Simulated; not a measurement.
Crystal: MnRh.

```
CELL_PARAMETERS angstrom
3.04400 0.00000 0.00000
0.00000 3.04400 0.00000
0.00000 0.00000 3.04400
ATOMIC_POSITIONS crystal
Rh 0.50000 0.50000 0.50000
Mn 0.00000 0.00000 0.00000
```

- Program: an electronic-structure code
- Task: relaxation of cell and atoms
- Functional: BLYP
- Potentials or basis: built-in PAW
- Cutoff: 420 eV (not typed: the program's choice for these potentials)
- k mesh: 9 × 9 × 9
- Occupations: fermi-dirac, width 0.05 eV
- Spin: collinear spin, ferromagnetic start
- Starting moments: [0.6, 4.0] μB

At the start: volume 14.10 Å³/atom.

**Question.** How do energy, volume and symmetry change on relaxing?

**Answer.** It ends after 5 steps and the volume is 14.63 Å³/atom (+3.8 %); space group Pm-3m (No. 221, to 0.05 Å); moment 4.10 μB per cell.

The path:
```
step  energy change (eV)  largest force (eV/Å)  volume (Å³)
   1              0.0000                0.0000        28.21
   2             -0.0185                0.0000        29.58
   3             -0.0203                0.0000        29.29
   4             -0.0203                0.0000        29.27
   5             -0.0208                0.0000        29.27
```

Final structure:
```cif
data_structure
_symmetry_space_group_name_H-M 'P 1'
_symmetry_Int_Tables_number 1
_cell_length_a 3.0818
_cell_length_b 3.0818
_cell_length_c 3.0818
_cell_angle_alpha 90.000
_cell_angle_beta 90.000
_cell_angle_gamma 90.000
_cell_volume 29.27
loop_
_atom_site_label
_atom_site_type_symbol
_atom_site_fract_x
_atom_site_fract_y
_atom_site_fract_z
_atom_site_occupancy
Rh1 Rh 0.50000 0.50000 0.50000 1
Mn1 Mn 0.00000 0.00000 0.00000 1
```

Caveat: the plane-wave basis is chosen anew once the cell has moved, so the energies of steps on either side of that aren't comparable; the PAW data sets come from PBE, with cores solved anew for the run's functional, which leaves a small shift of forces and pressure.

Time and hardware: the BLYP cell relaxation behind this (2 atoms in its input) needed 26 s of wall time on 2 threads of Intel Xeon at 2.5 GHz (Skylake/Cascade Lake), with a peak memory of 0.39 GiB. The command was `dft run input.yaml --threads 2 --pin off --max-ram 5632MiB --backend cpu --events-out ev --progress --plain --runs-dir out`. The host was shared, and the program was a development build.
